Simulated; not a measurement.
TaN:

```
Ta N
1.0
     0.00000    2.21132    2.21132
     2.21132    0.00000    2.21132
     2.21132    2.21132    0.00000
Ta N
1 1
Direct
  0.50000 0.50000 0.50000
  0.00000 0.00000 0.00000
```

The cell comes from a database or a generator and needn't be the stable form of this composition.

Base run:

| Item | Value |
| --- | --- |
| Program | unnamed code |
| Functional | r2SCAN |
| Potentials or basis | all-electron LAPW, scalar-relativistic |
| Cutoff | 355 eV (chosen from the basis error) |
| Basis error allowed | 0.001 eV/atom |
| k mesh | 10 × 10 × 10 |
| Occupations | fermi-dirac, width 0.05 eV |
| Spin | no spin polarisation |

Its results: pressure -6.1 GPa.

Task: The run is repeated on the same cell with these changes: functional from r2SCAN to PBEsol. What comes out?

Result: Pressure -10.7 GPa.

Timing: of two timed runs behind this (inputs of 2 atoms), the shorter took 14 s of wall time and the longer 19 s, on one thread of Arm Neoverse V2. The hosts were shared, so the times are rough. The program was a development build.
